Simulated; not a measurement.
Ba3Ca: what symmetry allows forces and stress to be

```
Ba Ca
1.0
     6.21102    0.00000    0.00000
     0.00000    6.58632    0.00000
     0.00000    0.00000    6.58632
Ba Ca
3 1
Direct
  0.95912 0.50000 0.50000
  0.51709 0.00000 0.50000
  0.51709 0.50000 0.00000
  0.00671 0.00000 0.00000
```

Method: DFT PBE, scalar-relativistic, plane waves, PAW.

Settings: cutoff 420 eV, Γ-centred mesh 6×6×6 on the computed 4-atom cell, Gaussian smearing of 0.10 eV; no spin polarisation.

This distorted cell has space group P4mm, with 8 operations.

Without a calculation: in which directions can each atom feel a force?

A force must be left unchanged by every operation that keeps its atom in place, so it lies in the space that those operations leave fixed. Atoms that the group maps onto each other feel forces of one size.
```csv
atom,site symmetry,operations at the site,equivalent to atom,allowed force (Cartesian)
Ba1,4mm,8,1,"along (1.00, 0.00, 0.00)"
Ba2,2mm.,4,2,"along (1.00, 0.00, 0.00)"
Ba3,2mm.,4,2,"along (1.00, 0.00, 0.00)"
Ca4,4mm,8,4,"along (1.00, 0.00, 0.00)"
```

That leaves 3 independent force components of 12, tied by 1 condition that the forces sum to zero, so 2 remain. A relaxation in this cell that keeps the symmetry moves the atoms in these directions alone.

And the stress tensor?

It must be invariant under the point group, which leaves 2 independent components: yz, xz, xy vanish; yy = zz.

Do the computed values obey this?

Yes. Forces (eV/Å):
```
Ba1  0.559  0.000  0.000
Ba2 -0.272  0.000  0.000
Ba3 -0.272  0.000  0.000
Ca4 -0.015  0.000  0.000
```

Stress (GPa, compression positive, xx yy zz yz xz xy): -1.10 -1.03 -1.03 0.00 0.00 0.00. The program imposes the same operations on density, forces and stress, so this confirms the analysis and is no independent test of the calculation.

Run time: the PBE single point behind this (4 atoms in its input) took 46 s of wall time on one thread (processor not recorded). The command was `dft run input.yaml --threads 1 --pin off --max-ram 1331MiB --backend cpu --events-out ev --progress --plain --runs-dir out`. The program was a development build.
